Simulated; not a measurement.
**Bands of YTl**

```yaml
crystal:
  lattice:
    - [3.77760, 0.00000, 0.00000]
    - [0.00000, 3.77760, 0.00000]
    - [0.00000, 0.00000, 3.77760]
  atoms:
    - { symbol: Y, position: [0.50000, 0.50000, 0.50000] }
    - { symbol: Tl, position: [0.00000, 0.00000, 0.00000] }
```

Atom numbers follow the list: Y1, Tl2.

The conventional cell has a = 3.778 Å, b = 3.778 Å, c = 3.778 Å, α = 90.00°, β = 90.00°, γ = 90.00°. Y (atom 1) has 8 Tl at 3.27 Å as nearest neighbours. Tl (atom 2) is surrounded by 8 Y at 3.27 Å.

The cell is the one relaxed in the Materials Project (mp-11575), not relaxed further here; entries there can be hypothetical.

No spin–orbit coupling, which matters for the heavy atoms here.

All numbers below come from DFT, r2SCAN, all-electron LAPW, scalar-relativistic.

The runs use a Γ-centred 11×11×11 k mesh, Fermi–Dirac smearing of 0.08 eV, basis error target 0.5 meV/atom, no spin polarisation.

Points in fractions of the reciprocal vectors of this cell: Γ (0, 0, 0), X (0, 0.5, 0), M (0.5, 0.5, 0), R (0.5, 0.5, 0.5). The path joins them by straight lines in the order Γ–X–M–Γ–R–X–R–M; legs that retrace an earlier one aren't tabulated. Energies are in eV from the Fermi level.

**Question.** Is there a gap?

**Answer.** none: bands cross the Fermi level, a metal.

**Question.** List the levels between -8 and 3.5 eV at the symmetry points.

**Answer.** 
Γ: -0.13 (×2), 3.05 (×3)
X: -7.35, -4.39, 0.05, 0.63 (×2)
M: -6.72, -1.76 (×2), -0.06, 2.47 (×2)
R: -4.59, -2.71 (×3)

Cost: the run behind this (2 atoms in its input) needed 71 s of wall time on one thread (processor not recorded). The program was a development build.
